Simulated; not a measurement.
Input and command of a plane-wave DFT calculation:

```yaml
crystal:
  lattice:
    - [2.842074722, 1.6408726058, 2.322131148]
    - [-2.842074722, 1.6408726058, 2.322131148]
    - [0.0, -6.5634904232, 4.644262296]
  atoms:
    - { symbol: Sc, position: [-2.61297e-05, -3.88376e-05, 8.5279e-06] }
    - { symbol: Sc, position: [-2.61297e-05, -3.88376e-05, 0.5000085279] }
    - { symbol: F, position: [0.4999891423, -0.0118172107, 0.4998874687] }
    - { symbol: F, position: [0.4999891423, -0.0118172107, 0.9998874687] }
    - { symbol: F, position: [0.9262726619, 0.4999840661, 8.55311e-05] }
    - { symbol: F, position: [0.9262726619, 0.4999840661, 0.5000855311] }
    - { symbol: F, position: [0.0738000264, 1.011925046, 0.2500068206] }
    - { symbol: F, position: [0.0738000264, 1.011925046, 0.7500068206] }
basis:
  ecutwfc: 420
kpoints:
  mp_grid: { grid: [6, 6, 4] }
hamiltonian:
  xc: pbesol
scf:
  occupations: { method: gaussian, width: 0.05 }
output:
  forces: true
  stress: true
  eigenvalues: true
```

```bash
dft run input.yaml --threads 2 --pin off --max-ram 5120MiB --backend cpu --events-out ev --progress --plain --runs-dir out
```

Processor: Intel(R) Xeon(R) 6975P-C (Granite Rapids), 2 threads, on a host shared with other jobs.

Question: Estimate time, memory and problem size.

Answer: About 8.3 s on 2 threads of Intel(R) Xeon(R) 6975P-C (Granite Rapids) (shared host), peak memory 0.57 GiB. It solves 40 bands at 76 k points (the mesh reduced by the symmetry that the task leaves, which can be less than the crystal's) with about 2547 plane waves, in 7 SCF iterations.
